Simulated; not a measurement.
# ZrO2 (Pnma): single point with PBE

Aim: the single point of ZrO2 with PBE.

Program: an electronic-structure code. These are calculated values, not measurements. Logs are shortened: lines on timing, memory, paths and dates and some standing lists are left out, and cuts for length are marked.

### 1 Starting point

The structure is orthorhombic, space group Pnma (No. 62). The conventional cell has a = 7.666 Å, b = 3.448 Å, c = 5.426 Å, α = 90.00°, β = 90.00°, γ = 90.00°. Around Zr (site symmetry m) lie 7 O at 2.07 to 2.25 Å. O (site symmetry m) has 4 Zr at 2.15 to 2.25 Å as nearest neighbours. Around O (site symmetry m) lie 3 Zr at 2.07 to 2.12 Å.

Measurements of this composition are mostly on another form, of space group No. 14.

### 2 Single point, PBE

input.yaml

```yaml
crystal:
  lattice:
    - [7.66609213, 0.0, 0.0]
    - [0.0, 3.44778885, 0.0]
    - [0.0, 0.0, 5.42584038]
  atoms:
    - { symbol: Zr, position: [0.1695677, 0.75, 0.85604599] }
    - { symbol: Zr, position: [0.6695677, 0.75, 0.64395401] }
    - { symbol: Zr, position: [0.3304323, 0.25, 0.35604599] }
    - { symbol: Zr, position: [0.8304323, 0.25, 0.14395401] }
    - { symbol: O, position: [0.89001977, 0.75, 0.89155425] }
    - { symbol: O, position: [0.64336367, 0.25, 0.86905084] }
    - { symbol: O, position: [0.14336367, 0.25, 0.63094916] }
    - { symbol: O, position: [0.39001977, 0.75, 0.60844575] }
    - { symbol: O, position: [0.60998023, 0.25, 0.39155425] }
    - { symbol: O, position: [0.85663633, 0.75, 0.36905084] }
    - { symbol: O, position: [0.35663633, 0.75, 0.13094916] }
    - { symbol: O, position: [0.10998023, 0.25, 0.10844575] }
hamiltonian:
  xc: pbe
  pseudopotentials: { kind: paw }
kpoints:
  mp_grid: { grid: [5, 11, 7] }
scf:
  occupations: { method: fermi_dirac, width: 0.05 }
output:
  forces: true
  stress: true
  eigenvalues: true
  write_density: true
  write_potential: true
  elf: true
  volumetric_format: npy
```

Potentials or basis: built-in PAW.

Launch:

```
$ dft run input.yaml --threads 4 --pin off --max-ram 11264MiB --backend cpu --events-out ev --progress --plain --runs-dir out
```

The program printed:

```text
Warning: RAYON_NUM_THREADS=4 ignored (pool sized by the plan → 4); use --threads N
Engine: dft, aarch64-unknown-linux-gnu
Pseudopotentials: kind: paw
Pseudopotential: Zr, paw, valence charge 12, recommended cutoff 420 eV (normal), Zr.paw
Pseudopotential: O, paw, valence charge 6, recommended cutoff 420 eV (normal), O.paw
Functional definition: PBE
  parameter kappa = 0.804
  parameter beta = 0.06672455060314922
  exchange = pbe_x(kappa = kappa, mu = beta*pi^2/3)
  correlation = pbe_c(beta = beta)
Crystal: 12 atoms, lattice volume = 143.411 Å³
Basis set: ecut = 420 eV, 2793 PW (Γ), exchange–correlation on 108×48×80 points (8 copies of the dense FFT grid, shifted against one another)
Bands: 60, of which v1, the nominal top of the filled ones, is band 48 counted from 1 (47 counted from 0)
Symmetry: 8 space group operations
Space group: Pnma (ITA 62), of the structure as read, at distance tolerance 5.2e-5 Å
k-points: 72 of 385
Non-local potential: Zr, projectors of the file, l = 0: 3, l = 1: 2, l = 2: 2, l = 3: 2
Non-local potential: O, projectors of the file, l = 0: 2, l = 1: 2, l = 2: 1
PAW form: soft (Blöchl's): semilocal exchange-correlation on the pseudo side does not see the compensation charge
PAW one-centre angular grid: Zr, 590 points (default); XC on 64 Gauss nodes
PAW one-centre angular grid: O, 110 points (default); XC on 64 Gauss nodes
Initial density: superposition of atomic densities (neutral atoms: chi_scale 0, normalization atom), corrected by the library's trained network
Initial wavefunctions: pseudopotential atomic-orbital guess
Functional: x = pbe(κ = 0.804, μ = 0.2195149727645171), c = pbe(β = 0.06672455060314922)
SCF iter   1: F=—  HF=-21295.848733 eV  |F-HF|=—  |Δ(HF+E_count)|=         —  Δρ=3.00e-3  dr2=4.62e-3  ethr=1.77e-3  ⟨swp⟩=5.4  Hψ=16721  notcnv=0  defer=4
preconditioner: auto → Resta (q_TF=auto, 2.552 Å⁻¹)  ε∞=4.0  [insulator: Δε(μ)=4.150 eV  Ē_g=16.735 eV  σ=0.050 eV  W_gap=1.00  n_scr=44 (ndim 8)  ℏωp=29.1 eV  f_vac=0.034  D(μ)=0.00/eV (n_scr^D=0)  ε∞_Penn≈4.0]
SCF iter   2: F=—  HF=-21295.850392 eV  |F-HF|=—  |Δ(HF+E_count)|=   1.66e-3  Δρ=1.67e-3  dr2=1.13e-3  ethr=4.81e-6  ⟨swp⟩=2.0  Hψ=8430  notcnv=0  defer=28
SCF iter   3: F=—  HF=-21295.851940 eV  |F-HF|=—  |Δ(HF+E_count)|=   1.55e-3  Δρ=6.64e-4  dr2=4.05e-4  ethr=1.18e-6  ⟨swp⟩=2.0  Hψ=6299  notcnv=0  defer=28
SCF iter   4: F=—  HF=-21295.852101 eV  |F-HF|=—  |Δ(HF+E_count)|=   1.61e-4  Δρ=9.74e-5  dr2=6.03e-6  ethr=4.22e-7  ⟨swp⟩=2.0  Hψ=6184  notcnv=0  defer=28
SCF iter   5: F=—  HF=-21295.852035 eV  |F-HF|=—  |Δ(HF+E_count)|=   6.62e-5  Δρ=5.29e-5  dr2=2.94e-6  ethr=6.28e-9  ⟨swp⟩=2.0  Hψ=7174  notcnv=0  defer=28
SCF iter   6: F=-21295.852035 eV  HF=-21295.852035 eV  |F-HF|=1.14e-7  |Δ(HF+E_count)|=   1.90e-8  Δρ=1.07e-5  dr2=9.83e-8  ethr=1.04e-10  ⟨swp⟩=13.1  Hψ=32268  notcnv=0
SCF 1 converged in 6 iterations: F = -21295.852035 eV  dr2 = 9.83e-8
SCF converged after 6 iterations
Free energy (F): -21295.852035 eV
Harris-Foulkes:  -21295.852035 eV  (|F-HF|=1.14e-7)
Internal energy: -21295.852035 eV  (E = F + TS)
E sigma→0 (E₀):  -21295.852035 eV
Fermi energy:    12.111441 eV
--- Per-component energies (eV) ---
  E_band       = -392.379774
  E_kinetic    = 2750.047270
  E_local      = -5291.478697  (includes V_loc(G=0)·N_el)
  E_nonlocal   = 685.860127
  E_hartree    = 1796.812045
  E_xc         = -1247.160705
  E_vxc        = -1530.257057  (∫ρ·V_xc dr)
  E_paw        = -13075.693890  (= ΣΔE_a)
  E_vpaw       = -600.202025  (= ΣTr[D̂ρ^β])
  E_aug_tail   = 0.019935  (compensation charges beyond the density's cutoff)
  E_ewald      = -6914.258120
  E_smearing   = -0.000000  (= −TS)
  E_closure    = -0.000000  (closes the sum)
  Σ components = -21295.852035   (vs F -21295.852035, Δ=0.00e0)
--- Forces (eV/Å), atoms counted from 1 ---
  atom   1  Zr     0.03567225     0.00000000     0.02011881
  atom   2  Zr     0.03567225     0.00000000    -0.02011881
  atom   3  Zr    -0.03567225     0.00000000     0.02011881
  atom   4  Zr    -0.03567225     0.00000000    -0.02011881
  atom   5  O      0.02184918     0.00000000    -0.03527123
  atom   6  O     -0.06303268     0.00000000     0.05434315
  atom   7  O     -0.06303268     0.00000000    -0.05434315
  atom   8  O      0.02184918     0.00000000     0.03527123
  atom   9  O     -0.02184918     0.00000000    -0.03527123
  atom  10  O      0.06303268     0.00000000     0.05434315
  atom  11  O      0.06303268     0.00000000    -0.05434315
  atom  12  O     -0.02184918     0.00000000     0.03527123
  max |Σ_I F_I| component: 2.78e-17 eV/Å
--- Stress (GPa, compression-positive) ---
        3.552063      -0.000000      -0.000000
       -0.000000       3.320396       0.000000
       -0.000000       0.000000       3.090698
  P = ⅓ Tr σ = 3.3211 GPa (33.211 kbar)
--- Band table (eV; the first three rows and the last of 72) ---
  k-point 0: bands = ["-37.3496", "-37.3231", "-37.2891", "-37.2714", "-16.0111", "-15.9436", "-15.6903", "-15.5279", "-15.5041", "-15.3460", "-15.2912", "-15.2888", "-15.2311", "-15.2073", "-15.1946", "-15.1611", "-7.3770", "-6.5558", "-6.2780", "-5.9374", "-5.8008", "-5.6861", "-5.4573", "-5.3584", "5.3560", "5.4731", "5.7189", "5.8287", "6.0571", "6.0886", "6.1276", "6.9446", "7.5752", "7.7351", "7.8002", "7.8454", "7.8988", "8.0769", "8.2566", "8.5677", "9.1001", "9.2735", "9.2854", "9.4523", "9.4749", "9.4765", "9.4961", "9.7636", "14.1781", "14.6097", "14.6702", "14.8647", "14.9659", "14.9872", "15.7511", "16.1216", "16.5415", "16.6217", "16.6362", "16.8298"]
  k-point 1: bands = ["-37.3466", "-37.3205", "-37.2921", "-37.2739", "-16.0042", "-15.9122", "-15.6628", "-15.6100", "-15.4568", "-15.3392", "-15.2877", "-15.2826", "-15.2698", "-15.2142", "-15.1987", "-15.1676", "-7.3075", "-6.5402", "-6.2955", "-5.9888", "-5.7982", "-5.6578", "-5.5550", "-5.3133", "5.3290", "5.6701", "5.8357", "5.8872", "6.0959", "6.1002", "6.1755", "6.8783", "7.5142", "7.5710", "7.6284", "7.7069", "7.9568", "8.0916", "8.4194", "8.7837", "8.8559", "9.1843", "9.1975", "9.3856", "9.4843", "9.4892", "9.4965", "9.7422", "14.2702", "14.6038", "14.6164", "14.9103", "14.9906", "15.0221", "15.6647", "16.0851", "16.5082", "16.7467", "16.7586", "16.8676"]
  k-point 2: bands = ["-37.3383", "-37.3133", "-37.3006", "-37.2811", "-15.9737", "-15.8284", "-15.7178", "-15.5903", "-15.4698", "-15.3383", "-15.3201", "-15.2783", "-15.2652", "-15.2336", "-15.2242", "-15.1856", "-7.1138", "-6.4909", "-6.3657", "-6.1346", "-5.7994", "-5.6847", "-5.5737", "-5.3060", "5.4255", "6.0313", "6.0379", "6.0592", "6.1891", "6.2349", "6.3274", "6.7455", "7.1045", "7.2325", "7.4705", "7.4947", "8.1110", "8.3750", "8.4110", "8.5154", "8.6642", "8.9280", "9.2297", "9.3155", "9.4807", "9.5392", "9.5687", "9.5868", "14.5146", "14.5513", "14.5659", "15.0202", "15.0646", "15.1274", "15.4340", "16.0335", "16.1945", "16.4367", "17.2305", "17.2409"]
  k-point 71: bands = ["-37.2851", "-37.2841", "-37.2812", "-37.2805", "-15.9527", "-15.9456", "-15.9331", "-15.9246", "-15.5089", "-15.4888", "-15.4278", "-15.4099", "-15.3186", "-15.3156", "-15.2973", "-15.2967", "-6.3823", "-6.3664", "-6.1821", "-6.1702", "-5.5958", "-5.5768", "-5.5680", "-5.5477", "5.9376", "6.0108", "6.0966", "6.1806", "6.3900", "6.4561", "6.5714", "6.5759", "7.7754", "7.7960", "7.8349", "7.9157", "8.0804", "8.1323", "8.2804", "8.4125", "8.6461", "8.6797", "8.8072", "8.8404", "9.4824", "9.5521", "9.6714", "9.7283", "14.5821", "14.6133", "14.8156", "14.8516", "15.6719", "15.6751", "15.7615", "15.7853", "16.6694", "16.7014", "16.9191", "16.9527"]
```

It took 12 s on 4 threads of Arm Neoverse V2, shared host; peak memory 0.78 GiB.

What came out:

```yaml
Free_energy: -21295.8520 eV
Pressure: 3.3 GPa
Largest_force: 0.083 eV/Å
Band_gap_on_the_k_mesh: 4.15 eV, indirect (least direct gap 4.35 eV)
```

Forces in eV/Å, atoms in the order of the input:
```
Zr   0.036  0.000  0.020
Zr   0.036  0.000 -0.020
Zr  -0.036  0.000  0.020
Zr  -0.036  0.000 -0.020
O    0.022  0.000 -0.035
O   -0.063  0.000  0.054
O   -0.063  0.000 -0.054
O    0.022  0.000  0.035
O   -0.022  0.000 -0.035
O    0.063  0.000  0.054
O    0.063  0.000 -0.054
O   -0.022  0.000  0.035
```

Stress tensor (GPa, compression positive):
```
3.55 0.00 0.00
0.00 3.32 0.00
0.00 0.00 3.09
```

Caveat: odd divisions of the mesh miss points on the zone boundary, where band edges often lie, so the gap on the mesh can be too wide; the pressure holds a Pulay correction of +0.7 GPa for the finite cutoff. A k mesh can miss the band edges.
